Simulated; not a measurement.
# LuPd3: from the listed structure to its properties

An exercise on one series of results from a longer session: the logs are not shown, and one member is left open.

Computed with an electronic-structure code (DFT r2SCAN, scalar-relativistic, plane waves, PAW, unless a step's input says otherwise).

### The system as given

Symmetry: Pm-3m, No. 221, cubic system. Conventional cell: a = 4.029 Å, b = 4.029 Å, c = 4.029 Å, α = 90.00°, β = 90.00°, γ = 90.00°. Lu (site symmetry m-3m) is surrounded by 12 Pd at 2.85 Å. Pd (site symmetry 4/mmm) is surrounded by 4 Lu at 2.85 Å and 8 Pd at 2.85 Å.

As a file:

```cif
data_structure
_symmetry_space_group_name_H-M 'P 1'
_symmetry_Int_Tables_number 1
_cell_length_a 4.0290
_cell_length_b 4.0290
_cell_length_c 4.0290
_cell_angle_alpha 90.000
_cell_angle_beta 90.000
_cell_angle_gamma 90.000
_cell_volume 65.40
loop_
_atom_site_label
_atom_site_type_symbol
_atom_site_fract_x
_atom_site_fract_y
_atom_site_fract_z
_atom_site_occupancy
Lu1 Lu 0.00000 0.00000 0.00000 1
Pd1 Pd 0.00000 0.50000 0.50000 1
Pd2 Pd 0.50000 0.00000 0.50000 1
Pd3 Pd 0.50000 0.50000 0.00000 1
```

The structure comes from the Crystallography Open Database.

Set-up of the first run:

(A quick probe on a coarse mesh, which set the mesh and smearing, is not shown.)

File input.yaml:

```yaml
crystal:
  lattice:
    - [4.029, 0.0, 0.0]
    - [0.0, 4.029, 0.0]
    - [0.0, 0.0, 4.029]
  atoms:
    - { symbol: Lu, position: [0.0, 0.0, 0.0] }
    - { symbol: Pd, position: [0.0, 0.5, 0.5] }
    - { symbol: Pd, position: [0.5, 0.0, 0.5] }
    - { symbol: Pd, position: [0.5, 0.5, 0.0] }
basis:
  ecutwfc: 500
kpoints:
  mp_grid: { grid: [10, 10, 10] }
hamiltonian:
  xc: r2scan
scf:
  occupations: { method: gaussian, width: 0.1 }
output:
  forces: true
  stress: true
  eigenvalues: true
relax:
  adjacent_minimum: "off"
  f_tol: 0.005
  max_steps: 80
  cell: { stress_tol: 0.05 }
```

Started as:

```sh
> dft run input.yaml --threads 2 --pin off --max-ram 5120MiB --backend cpu --events-out ev --progress --plain --runs-dir out
```

Steps of the session up to this table: Relaxing cell and atoms; Electronic structure at the relaxed geometry; Point at V/V0 = 0.97; The cell scaled to 1.03 of its volume; Volume × 0.94; Point at V/V0 = 1.06.

One table of the session follows, with a row left open; its other results are not shown here.

It belongs to the step «Equation of state». 

| volume (Å³/atom) | energy above the lowest point (meV/atom) | pressure (GPa) |
| --- | --- | --- |
| 15.597 | 31.5 | 10.77 |
| 16.095 | 7.4 | 4.91 |
| 16.592 | 0.0 | 0.01 |
| 17.090 | ? | ? |
| 17.588 | 24.7 | -7.51 |

**Question.** Estimate the row for volume (Å³/atom) = 17.090.

Worked estimate for «energy above the lowest point (meV/atom)». A straight line through the neighbours (16.592, 0.0) and (17.588, 24.7) gives 0.0 + (24.7 − 0.0) × (17.090 − 16.592) / (17.588 − 16.592) = 12.3; a parabola fitted to 3 rows on both sides gives 5.8.

**Answer.** energy above the lowest point (meV/atom): 6.5; pressure (GPa): -4.08. In «energy above the lowest point (meV/atom)» the line misses by +5.8 and the parabola by -0.7.

Wall-clock times with 4 atoms in the input, where recorded: r2SCAN single point (6 runs), 3 to 46 s each; r2SCAN cell relaxation, 72 s. They ran on 2 threads (processor not recorded). This isn't a like-for-like benchmark. The program was a development build.
